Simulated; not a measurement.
Runs of the program on ThSi2Rh2. It takes space group I4/mmm (No. 139, tetragonal). Conventional cell: a = 4.095 Å, b = 4.095 Å, c = 10.083 Å, α = 90.00°, β = 90.00°, γ = 90.00°. Th (site symmetry 4/mmm) is surrounded by 8 Si at 3.16 Å and 8 Rh at 3.25 Å. Rh (site symmetry -4m2) is surrounded by 4 Si at 2.40 Å. Si (site symmetry 4mm) is surrounded by 4 Rh at 2.40 Å and 1 Si at 2.52 Å.

```csv
task,level,potentials or basis,U,cell,k mesh,cutoff (eV),smearing,hubbard projectors,double counting,atoms under strain,other keys,gap on the mesh (eV),pressure (GPa),largest force (eV/Å)
electrostatic potential,PBE,NC with PseudoDojo stringent (PBE files),-,as given,9 × 9 × 9,800,fermi-dirac 0.025 eV,-,-,-,scf.eigensolver.kind = davidson; basis.ecutwfc = 58.8 Ry,none,4.7,0.74
single point,PBE,built-in PAW,-,as given,9 × 9 × 9,420,fermi-dirac 0.05 eV,-,-,-,-,none,(b),(a)
single point,PBE,built-in PAW,-,"atoms moved at random, drawn with an rms of 0.05 Å",9 × 9 × 9,420,fermi-dirac 0.05 eV,-,-,-,-,none,4.2,0.70
elastic constants,r2SCAN+D3(BJ)+U,built-in PAW,"Rh d U = 7 eV, Th f U = 6 eV",volume scaled by 1.08,6 × 6 × 6,500,methfessel-paxton 0.025 eV,all-electron-ortho-atomic,amf,relaxed,-,none,-10.9,-
```

Alike in all rows: no spin polarisation.

Problem. Fill in the values left out.

Solution. (a) 0.71; (b) 4.3.

Caveats: spin-orbit coupling is left out, which moves the levels of the heavy elements; the cell's inner coordinates are idealised or old, which leaves forces on the atoms; the pressure holds a Pulay correction of +102.1 GPa for the finite cutoff (some runs); the cutoff lies under the one recommended for these potentials (some runs); the magnetic or orbital state may not be the lowest (some runs); the cell is more than 3 GPa from zero pressure, which shifts response properties (some runs); elastic constants of metals need much finer meshes, so these are rough (some runs).

A k mesh can miss the band edges, and the runs leave out spin-orbit coupling on Rh, Th.

A gap of «none» marks a metal or a gap under the smearing width.

The runs don't all hold the same shells in valence.

Timing: 4 timed runs behind this (inputs of 5 atoms) took 6.5 s to 7.1 min of wall time each, on 2 threads of Arm Neoverse V1. For example: PBE single point (2 runs), 6.5 to 80 s each; r2SCAN+D3(BJ)+U elastic-constant run, 7.1 min. Launch command: `dft run input.yaml --threads 2 --pin off --max-ram 5120MiB --backend cpu --events-out ev --progress --plain --runs-dir out`. The times give a sense of scale, and aren't a controlled comparison. The hosts were shared with other jobs. The program was a development build.
